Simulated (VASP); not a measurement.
# GaP (P6_3mc) in VASP: a series of runs

One crystal, GaP, is run at these levels: PBE; tasks: single point.

Everything below comes from runs of VASP 6.6.1. Logs are shortened: lines on timing, memory, paths and dates and some standing lists are left out, and cuts for length are marked.

## Step 1: The cell of the first run

Symmetry: P6_3mc, No. 186, hexagonal system. The conventional cell has a = 3.571 Å, b = 3.571 Å, c = 6.905 Å, α = 90.00°, β = 90.00°, γ = 120.00°. Ga (site symmetry 3m) is surrounded by 3 P at 2.24 Å. P (site symmetry 3m) has 3 Ga at 2.24 Å as nearest neighbours.

Measurements of this composition are mostly on another form, of space group No. 216.

## Step 2: Single point, PBE (strain -0.080 along x and y, +0.080 along z, atoms carried along)

File INCAR:

```
PREC     = Accurate       # precision mode
ENCUT    = 520            # plane-wave cutoff, eV
EDIFF    = 1E-6           # SCF threshold, eV
ISMEAR   = 0              # smearing method
SIGMA    = 0.05           # smearing width, eV
LREAL    = F              # projectors in reciprocal space
LASPH    = T              # aspherical terms in the spheres
NELM     = 100            # most SCF steps
ALGO     = Fast           # electronic algorithm
ISIF     = 2              # what is computed and relaxed
LWAVE    = F              # write WAVECAR
LCHARG   = F              # write CHGCAR
GGA      = PE             # functional
NBANDS   = 26             # bands
```

File KPOINTS:

```
Automatic mesh
0
Gamma
  9 9 4
```

File POSCAR:

```
GaP
1.0
    3.5706231067      0.0000000000      0.0000000000
   -1.7853115534      3.0922503178      0.0000000000
    0.0000000000      0.0000000000      6.9051745528
Ga P
2 2
Direct
    0.6666666667      0.3333333333      0.4999502976
    0.3333333333      0.6666666667      0.9999502976
    0.6666666667      0.3333333333      0.8740497024
    0.3333333333      0.6666666667      0.3740497024
```

Potentials or basis: VASP PAW PBE potentials, release 64 (Ga_d, P).

Started as:

```bash
$ cat potpaw_PBE.64/Ga_d/POTCAR potpaw_PBE.64/P/POTCAR > POTCAR
$ mpirun -np 1 vasp_std > vasp.out
```

OUTCAR:

```text
PREC = Accurate
   ENCUT = 520
   EDIFF = 1E-6
   ISMEAR = 0
   LREAL = F
   LASPH = T
   NELM = 100
   ISIF = 2
   GGA = PE

 ion  position               nearest neighbor table
   1  0.667  0.333  0.500-   4 2.24   4 2.24   4 2.24   3 2.58
   2  0.333  0.667  1.000-   3 2.24   3 2.24   3 2.24   4 2.58
   3  0.667  0.333  0.874-   2 2.24   2 2.24   2 2.24   1 2.58
   4  0.333  0.667  0.374-   1 2.24   1 2.24   1 2.24   2 2.58

  LATTYP: Found a hexagonal cell.
 ALAT       =     3.5706231067
 C/A-ratio  =     1.9338850241

  Lattice vectors:

 A1 = (   3.5706231067,   0.0000000000,   0.0000000000)
 A2 = (  -1.7853115534,   3.0922503178,   0.0000000000)
 A3 = (   0.0000000000,   0.0000000000,   6.9051745528)

Analysis of symmetry for initial positions (statically):
=====================================================================
 Subroutine PRICEL returns:
 Original cell was already a primitive cell.

 Routine SETGRP: Setting up the symmetry group for a
 hexagonal supercell.

 Subroutine GETGRP returns: Found 12 space group operations
 (whereof  6 operations were pure point group operations)
 out of a pool of 24 trial point group operations.

The static configuration has the point symmetry C_3v.
 The point group associated with its full space group is C_6v.

Analysis of symmetry for dynamics (positions and initial velocities):
=====================================================================
 Subroutine PRICEL returns:
 Original cell was already a primitive cell.

 Routine SETGRP: Setting up the symmetry group for a
 hexagonal supercell.

 Subroutine GETGRP returns: Found 12 space group operations
 (whereof  6 operations were pure point group operations)
 out of a pool of 24 trial point group operations.

The dynamic configuration has the point symmetry C_3v.
 The point group associated with its full space group is C_6v.

 Subroutine INISYM returns: Found 12 space group operations
 (whereof  6 operations are pure point group operations),
 and found     1 'primitive' translations

----------------------------------------------------------------------------------------

                                     Primitive cell

  volume of cell :      76.2418

  direct lattice vectors                    reciprocal lattice vectors
     3.570623107  0.000000000  0.000000000     0.280063163  0.161694542  0.000000000
    -1.785311553  3.092250318  0.000000000     0.000000000  0.323389085  0.000000000
     0.000000000  0.000000000  6.905174553     0.000000000  0.000000000  0.144818931

  length of vectors
     3.570623107  3.570623107  6.905174553     0.323389085  0.323389085  0.144818931

  position of ions in fractional coordinates (direct lattice)
     0.666666667  0.333333333  0.499950298
     0.333333333  0.666666667  0.999950298
     0.666666667  0.333333333  0.874049702
     0.333333333  0.666666667  0.374049702

  ion indices of the primitive-cell ions
   primitive index   ion index
                 1           1
                 2           2
                 3           3
                 4           4

----------------------------------------------------------------------------------------

 KPOINTS: Automatic mesh

Automatic generation of k-mesh.
 Grid dimensions read from file:
 generate k-points for:    9    9    4

 Generating k-lattice:

  Cartesian coordinates                     Fractional coordinates (reciprocal lattice)
     0.031118129  0.017966060  0.000000000     0.111111111  0.000000000  0.000000000
     0.000000000  0.035932121  0.000000000     0.000000000  0.111111111  0.000000000
     0.000000000  0.000000000  0.036204733     0.000000000  0.000000000  0.250000000

  Length of vectors
     0.035932121  0.035932121  0.036204733

  Shift w.r.t. Gamma in fractional coordinates (k-lattice)
     0.000000000  0.000000000  0.000000000

 Subroutine IBZKPT returns following result:
 ===========================================

 Found     36 irreducible k-points:

 Following reciprocal coordinates:
            Coordinates               Weight
  0.000000  0.000000  0.000000      1.000000
  0.111111  0.000000  0.000000      6.000000
  0.222222  0.000000  0.000000      6.000000
  0.333333  0.000000  0.000000      6.000000
  0.444444  0.000000  0.000000      6.000000
  0.111111  0.111111  0.000000      6.000000
[... 16 lines left out ...]
  0.333333  0.222222  0.250000     24.000000
  0.333333  0.333333  0.250000      4.000000
 [... further k-points ...]
   k-points           NKPTS =     36   k-points in BZ     NKDIM =     36   number of bands    NBANDS=     26
   number of dos      NEDOS =    301   number of ions     NIONS =      4
   total plane-waves  NPLWV =  42336
   dimension x,y,z NGX =    28 NGY =   28 NGZ =   54
   dimension x,y,z NGXF=    56 NGYF=   56 NGZF=  108
   ions per type =               2   2
   NGX,Y,Z   is equivalent  to a cutoff of  13.04, 13.04, 13.00 a.u.
   NGXF,Y,Z  is equivalent  to a cutoff of  26.07, 26.07, 26.00 a.u.
 SYSTEM =  unknown system
   PREC   = accura    normal or accurate (medium, high low for compatibility)
   ISTART =      0    job   : 0-new  1-cont  2-samecut
   ICHARG =      2    charge: 1-file 2-atom 10-const
   ISPIN  =      1    spin polarized calculation?
   LNONCOLLINEAR =      F non collinear calculations
   LSORBIT =      F    spin-orbit coupling
   LASPH  =      T    aspherical Exc in radial PAW
   ENCUT  =  520.0 eV  38.22 Ry    6.18 a.u.   6.64  6.64 12.84*2*pi/ulx,y,z
   NELM   =    100;   NELMIN=  2; NELMDL= -5     # of ELM steps
   EDIFF  = 0.1E-05   stopping-criterion for ELM
   LREAL  =      F    real-space projection
   EDIFFG = 0.1E-04   stopping-criterion for IOM
   NSW    =      0    number of steps for IOM
   IBRION =     -1    ionic relax: 0-MD 1-quasi-New 2-CG
   NFREE  =      0    steps in history (QN), initial steepest desc. (CG)
   ISIF   =      2    stress and relaxation
   ISYM   =      2    0-nonsym 1-usesym 2-fastsym
   POTIM  = 0.5000    time-step for ionic-motion
   TEBEG  =    0.0;   TEEND  =   0.0 temperature during run
   PSTRESS=    0.0 pullay stress
   NELECT =      36.0000    total number of electrons
   NUPDOWN=      -1.0000    fix difference up-down
   EMIN   =  10.00;   EMAX   =-10.00  energy-range for DOS
   EFERMI =   0.00;   METHOD = LEGACY
   ISMEAR =     0;   SIGMA  =   0.05  broadening in eV -4-tet -1-fermi 0-gaus
   EFERMI_NEDOS =   21; number of points for ismear=-14 and -15
   IALGO  =     68    algorithm
   IMIX   =      4    mixing-type and parameters
     AMIX     =   0.40;   BMIX     =  1.00
     AMIX_MAG =   1.60;   BMIX_MAG =  1.00
  volume/ion in A,a.u.               =      19.06       128.63
  Fermi-wavevector in a.u.,A,eV,Ry     =   1.274807  2.409037 22.111287  1.625134
  Thomas-Fermi vector in A             =   2.407555
   LORBIT       =      0    0 simple, 1 ext, 2 COOP (PROOUT), +10 PAW based schemes
   GGA     = PE    functional components
   LHFCALC =     F    Hartree Fock is set to
   AEXX    =    0.0000 exact exchange contribution
   IVDW    =     0    specifies the selected vdW correction
   LEPSILON=     F    determine dielectric tensor
   LRPA    =     F    only Hartree local field effects (RPA)
 non-spin polarized calculation
 RMM-DIIS sequential band-by-band and
 Gauss-broadening in eV      SIGMA  =   0.05
  energy-cutoff  :      520.00
  volume of cell :       76.24
 maximum number of plane-waves:      2113
 NGX is ok and might be reduce to    28
   NGX = 13   NGY = 13   NGZ = 25

 number of electron      36.0000024 magnetization

 Free energy of the ion-electron system (eV)
  ---------------------------------------------------
  ext. energy  EPLUGINS =         0.00000000
  ---------------------------------------------------
  free energy    TOTEN  =       -17.22306596 eV

  energy without entropy =      -17.22306596  energy(sigma->0) =      -17.22306596

 E-fermi :   5.8619     XC(G=0): -10.1077

 val. band max:        5.6845933410   @ k =   0.0000   0.0000   0.0000
 cond. band min:       6.0344163333   @ k =   0.0000   0.0000   0.0000
 fundamental gap:      0.3498229923
 Fermi energy:         5.8619362357

 k-point     1 :       0.0000    0.0000    0.0000
  band No.  band energies     occupation
      1      -9.5098      2.00000
      2      -9.4477      2.00000
      3      -9.4477      2.00000
      4      -9.4477      2.00000
      5      -9.4379      2.00000
      6      -9.4379      2.00000
[... 18 lines left out ...]
     25      11.1362      0.00000
     26      14.1959      0.00000

 k-point     2 :       0.1111    0.0000    0.0000
  band No.  band energies     occupation
      1      -9.5253      2.00000
      2      -9.4799      2.00000
      3      -9.4412      2.00000
      4      -9.4304      2.00000
      5      -9.4264      2.00000
      6      -9.4212      2.00000
[... 18 lines left out ...]
     25      11.7297      0.00000
     26      13.2954      0.00000

 k-point     3 :       0.2222    0.0000    0.0000
  band No.  band energies     occupation
      1      -9.5570      2.00000
      2      -9.5247      2.00000
      3      -9.4274      2.00000
      4      -9.4130      2.00000
      5      -9.4057      2.00000
      6      -9.3896      2.00000
[... 18 lines left out ...]
     25      12.8032      0.00000
     26      13.1806      0.00000

 k-point     4 :       0.3333    0.0000    0.0000
  band No.  band energies     occupation
      1      -9.5875      2.00000
      2      -9.5673      2.00000
      3      -9.4165      2.00000
      4      -9.3970      2.00000
      5      -9.3917      2.00000
      6      -9.3668      2.00000
[... 18 lines left out ...]
     25      13.1070      0.00000
     26      14.9203      0.00000

 k-point     5 :       0.4444    0.0000    0.0000
  band No.  band energies     occupation
      1      -9.6049      2.00000
      2      -9.5935      2.00000
      3      -9.4121      2.00000
      4      -9.3891      2.00000
      5      -9.3890      2.00000
      6      -9.3631      2.00000
[... 18 lines left out ...]
     25      12.4430      0.00000
     26      14.8164      0.00000

 k-point     6 :       0.1111    0.1111    0.0000
  band No.  band energies     occupation
      1      -9.5470      2.00000
      2      -9.5108      2.00000
      3      -9.4329      2.00000
      4      -9.4228      2.00000
      5      -9.4050      2.00000
      6      -9.3998      2.00000
[... 427 lines left out ...]
 k-point    21 :       0.4444    0.1111    0.2500
  band No.  band energies     occupation
      1      -9.6018      2.00000
      2      -9.5955      2.00000
      3      -9.4125      2.00000
      4      -9.3941      2.00000
      5      -9.3807      2.00000
      6      -9.3658      2.00000
[... 18 lines left out ...]
     25      13.1628      0.00000
     26      14.1528      0.00000

 k-point    22 :       0.2222    0.2222    0.2500
  band No.  band energies     occupation
      1      -9.5866      2.00000
      2      -9.5753      2.00000
      3      -9.4198      2.00000
      4      -9.4035      2.00000
      5      -9.3706      2.00000
      6      -9.3632      2.00000
[... 18 lines left out ...]
     25      12.4634      0.00000
     26      12.6626      0.00000

 k-point    23 :       0.3333    0.2222    0.2500
  band No.  band energies     occupation
      1      -9.5943      2.00000
      2      -9.5889      2.00000
      3      -9.4200      2.00000
      4      -9.3993      2.00000
      5      -9.3644      2.00000
      6      -9.3561      2.00000
[... 18 lines left out ...]
     25      12.6151      0.00000
     26      13.9559      0.00000

 k-point    24 :       0.3333    0.3333    0.2500
  band No.  band energies     occupation
      1      -9.5914      2.00000
      2      -9.5914      2.00000
      3      -9.4231      2.00000
      4      -9.4004      2.00000
      5      -9.3520      2.00000
      6      -9.3520      2.00000
[... 18 lines left out ...]
     25      13.8016      0.00000
     26      13.9285      0.00000

 [... further k-points ...]

------------------------ aborting loop because EDIFF is reached ----------------------------------------

  FORCE on cell =-STRESS in cart. coord.  units (eV):
  Direction    XX          YY          ZZ          XY          YZ          ZX
  --------------------------------------------------------------------------------------
  -------------------------------------------------------------------------------------
  Total       10.4503628     10.4503628     -3.8497075     -0.0000000      0.0000000     -0.0000000
  in kB      219.6082423    219.6082423    -80.8993449     -0.0000000      0.0000000     -0.0000000
  external PRESSURE =     119.4390466 kB  Pullay stress =       0.0000000 kB

 VOLUME and BASIS-vectors are now :
 -----------------------------------------------------------------------------
  energy-cutoff  :      520.00
  volume of cell :       76.24
      direct lattice vectors                 reciprocal lattice vectors
     3.570623107  0.000000000  0.000000000     0.280063163  0.161694542  0.000000000
    -1.785311553  3.092250318  0.000000000     0.000000000  0.323389085  0.000000000
     0.000000000  0.000000000  6.905174553     0.000000000  0.000000000  0.144818931

 POSITION                                       TOTAL-FORCE (eV/Angst)
 -----------------------------------------------------------------------------------
      1.78531      1.03075      3.45224        -0.000000      0.000000      1.111526
     -0.00000      2.06150      6.90483         0.000000      0.000000      1.111526
      1.78531      1.03075      6.03547         0.000000     -0.000000     -1.111526
     -0.00000      2.06150      2.58288         0.000000      0.000000     -1.111526
 -----------------------------------------------------------------------------------
    total drift:                               -0.000000     -0.000000      0.004198

  FREE ENERGIE OF THE ION-ELECTRON SYSTEM (eV)
  ---------------------------------------------------
  free  energy   TOTEN  =       -17.2230659570 eV

  energy  without entropy=      -17.2230659558  energy(sigma->0) =      -17.22306596
```

It took 66 s on 1 thread of Intel Xeon Platinum 8375C at 2.90GHz (Ice Lake), shared host; peak memory 0.22 GiB.

Results:

| Property | Result |
| --- | --- |
| Free energy | -17.2231 eV |
| Pressure | 11.9 GPa |
| Largest force | 1.112 eV/Å |
| Band gap on the k mesh | 0.35 eV, direct |

Forces on the atoms (eV/Å):
```
Ga   0.000  0.000  1.112
Ga   0.000  0.000  1.112
P    0.000  0.000 -1.112
P    0.000  0.000 -1.112
```

Caveat: an odd mesh through Γ misses points on the zone boundary, where band edges often lie; forces of over 1 eV/Å show positions far from the minimum, so gaps and moduli don't describe the material at rest.

(Part 1 of 2 ends here.)
